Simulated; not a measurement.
The system is YSb.

```
Sb Y
1.0
     0.00000    3.09500    3.09500
     3.09500    0.00000    3.09500
     3.09500    3.09500    0.00000
Sb Y
1 1
Direct
  0.00000 0.00000 0.00000
  0.50000 0.50000 0.50000
```

Base run:

* Program: an electronic-structure code
* Functional: PBEsol
* Potentials or basis: built-in PAW
* Cutoff: 420 eV (not typed: the program's choice for these potentials)
* k mesh: 8 × 8 × 8
* Occupations: fermi-dirac, width 0.05 eV
* Spin: no spin polarisation
* Hubbard terms: Y d U = 8 eV

Its results: band gap on the k mesh 1.52 eV, indirect (least direct gap 2.01 eV); pressure 9.3 GPa.

Q: The run is repeated on the same cell with these changes: hubbard terms from Y d U = 8 eV to Y d U = 6 eV. What comes out?

A: Band gap on the k mesh 0.73 eV, indirect (least direct gap 1.62 eV); pressure 6.3 GPa.

Caveats: spin-orbit coupling is left out, which moves the levels of the heavy elements; the PAW data sets come from PBE, with cores solved anew for the run's functional, which leaves a small shift of forces and pressure; the U is typed as a test and isn't derived for this compound.

Time and hardware: of two timed runs behind this (PBEsol+U band structure; inputs of 2 atoms), the shorter took 3.8 s of wall time and the longer 3.9 s, on 2 threads of Arm Neoverse V1. The hosts were shared with other jobs. The program was a development build.
